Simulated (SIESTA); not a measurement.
Runs of SIESTA 5.4.2 on Ru. The structure is hexagonal, space group P6_3/mmc (No. 194). Conventional cell: a = 2.706 Å, b = 2.706 Å, c = 4.282 Å, α = 90.00°, β = 90.00°, γ = 120.00°. Ru (site symmetry -6m2) is surrounded by 12 Ru at 2.65 to 2.71 Å. 

| level | potentials or basis | energy shift | gap on the mesh (eV) | pressure (GPa) |
| --- | --- | --- | --- | --- |
| PBEsol | PseudoDojo 0.4 standard (PBEsol files), DZP (energy shift 0.002 Ry) | 0.002 Ry | none | -5.2 |
| PBEGcGxHEG | PseudoDojo 0.4 standard (PBE files), DZP (energy shift 0.002 Ry) | 0.002 Ry | none | -9.4 |
| vdW-DF2 | PseudoDojo 0.4 standard (PBE files), DZP (energy shift 0.002 Ry) | 0.002 Ry | none | 29.7 |
| PBE | PseudoDojo 0.4 standard (PBE files), TZDP (energy shift 0.02 Ry) | 0.02 Ry | none | (a) |
| PBE | PseudoDojo 0.4 standard (PBE files), SZ (energy shift 0.02 Ry) | 0.02 Ry | none | -19.9 |

Alike in all rows: task band structure; no spin polarisation; cell as given; k mesh 11 × 11 × 6; smearing fermi-dirac 0.05 eV; grid cutoff 800 Ry.

Task: Fill in the values left out.

Result: (a) 1.2.

Caveats: the basis of atomic orbitals isn't converged, which shifts pressures, moduli and gaps; semicore shells carry a single zeta, which can move pressures by several GPa and volumes by a few percent (some runs); the potentials were made for another functional, which shifts forces and pressure (some runs); the pressure on the cell as given is tens of GPa (some runs); the basis has no polarisation orbitals (some runs); so large a pressure means that the cell lies far from this level's equilibrium, or that cutoff or potentials fall short (some runs).

A k mesh can miss the band edges, and the runs leave out spin-orbit coupling on Ru.

A gap of «none» marks a metal or a gap under the smearing width.

Wall-clock times with 2 atoms in the input: PBE band structure (2 runs), 6.9 to 50 s each; PBEsol band structure, 84 s; PBEGcGxHEG band structure, 85 s; vdW-DF2 band structure, 96 s. They ran on one thread of Arm Neoverse V1. Each time covers all that its run computed. The hosts were shared with other jobs, which can slow a run.
